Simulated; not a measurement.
A plane-wave DFT run (scalar-relativistic PAW potentials unless the input names others): input and command.

```yaml
crystal:
  lattice:
    - [3.8025897796, 0.0, 0.0]
    - [0.0, 3.8025897796, 0.0]
    - [0.0, 0.0, 3.8025897796]
  atoms:
    - { symbol: "Y", position: [0.5, 0.5, 0.5] }
    - { symbol: Tl, position: [0.0, 0.0, 0.0] }
basis:
  ecutwfc: 420
kpoints:
  mp_grid: { grid: [12, 12, 12] }
hamiltonian:
  xc: lda
scf:
  occupations: { method: gaussian, width: 0.1 }
  mixing: { preconditioner: ldos, algorithm: anderson, beta: 0.7 }
output:
  forces: true
  eigenvalues: true
  stress: true
```

```bash
dft run input.yaml --threads 1 --pin off --max-ram 2560MiB --backend cpu --events-out ev --progress --plain --runs-dir out
```

Abridged log:
```
Basis set: ecut = 420 eV, 1045 PW (Γ)
Bands: 16, of which v1, the nominal top of the filled ones, is band 12 counted from 1 (11 counted from 0)
Symmetry: 48 space group operations
k-points: 84 of 1728
SCF iter   1: F=—  HF=-14893.100756 eV  |F-HF|=—  |Δ(HF+E_count)|=         —  Δρ=5.49e-3  dr2=1.21e-2  ethr=1.77e-3  ⟨swp⟩=5.4  Hψ=5999  notcnv=0
SCF iter   2: F=—  HF=-14893.096973 eV  |F-HF|=—  |Δ(HF+E_count)|=   3.78e-3  Δρ=1.43e-3  dr2=1.09e-3  ethr=5.06e-5  ⟨swp⟩=2.1  Hψ=2694  notcnv=0  κ⁻¹=1.0e0(r=1)
SCF iter   3: F=—  HF=-14893.096725 eV  |F-HF|=—  |Δ(HF+E_count)|=   2.47e-4  Δρ=6.05e-4  dr2=2.56e-4  ethr=4.53e-6  ⟨swp⟩=2.0  Hψ=1860  notcnv=0  κ⁻¹=6.8e-2(r=2)
SCF iter   4: F=—  HF=-14893.096695 eV  |F-HF|=—  |Δ(HF+E_count)|=   3.03e-5  Δρ=1.39e-4  dr2=1.20e-5  ethr=1.07e-6  ⟨swp⟩=2.1  Hψ=1673  notcnv=0  κ⁻¹=2.1e-3(r=3)
SCF iter   5: F=—  HF=-14893.096693 eV  |F-HF|=—  |Δ(HF+E_count)|=   2.12e-6  Δρ=2.43e-5  dr2=1.17e-7  ethr=5.01e-8  ⟨swp⟩=2.0  Hψ=1546  notcnv=0  κ⁻¹=2.6e-5(r=4)
SCF iter   6: F=-14893.096693 eV  HF=-14893.096693 eV  |F-HF|=1.66e-9  |Δ(HF+E_count)|=   1.96e-8  Δρ=3.34e-6  dr2=5.13e-9  ethr=4.17e-10  ⟨swp⟩=4.9  Hψ=5766  notcnv=0
SCF 1 converged in 6 iterations: F = -14893.096693 eV  dr2 = 5.13e-9
SCF converged after 6 iterations
Stability not checked: this state was not tested for a lower state beside it, because the mixer in use, unlike msr1, does not test its closes by its own steps (another_mixer; see scf.mixing.algorithm and scf.lower_state_search)
Free energy (F): -14893.096693 eV
Harris-Foulkes:  -14893.096693 eV  (|F-HF|=1.66e-9)
Internal energy: -14893.088165 eV  (E = F + TS)
E sigma→0 (E₀):  -14893.092429 eV
Entropy (-TS):   -0.008528 eV (-4.264 meV/atom)
Fermi energy:    11.197070 eV
--- Forces (eV/Å), atoms counted from 1 ---
  atom   1  Y      0.00000000     0.00000000     0.00000000
  atom   2  Tl     0.00000000     0.00000000     0.00000000
--- Stress (GPa, compression-positive) ---
       -4.995574       0.000000       0.000000
        0.000000      -4.995574       0.000000
        0.000000       0.000000      -4.995574
  P = ⅓ Tr σ = -4.9956 GPa (-49.956 kbar)
```

Apart from outputs and empty bands, the input differs from a reference run on usual settings in scf.mixing.preconditioner: not typed → "ldos"; scf.mixing.algorithm: not typed → "anderson"; scf.mixing.beta: not typed → 0.7. The reference, at the same geometry (not necessarily relaxed), gave pressure -5.00 GPa, largest force 0.000 eV/Å, no gap on the mesh. This run converged in 6 SCF iterations (reference: 6) with an energy at zero smearing within 0.01 meV/atom of the reference's, pressure -5.00 GPa, largest force 0.000 eV/Å, no gap on the mesh.

It took 3.8 s on 1 thread of Arm Neoverse V1, on a shared host, peak memory 0.34 GiB.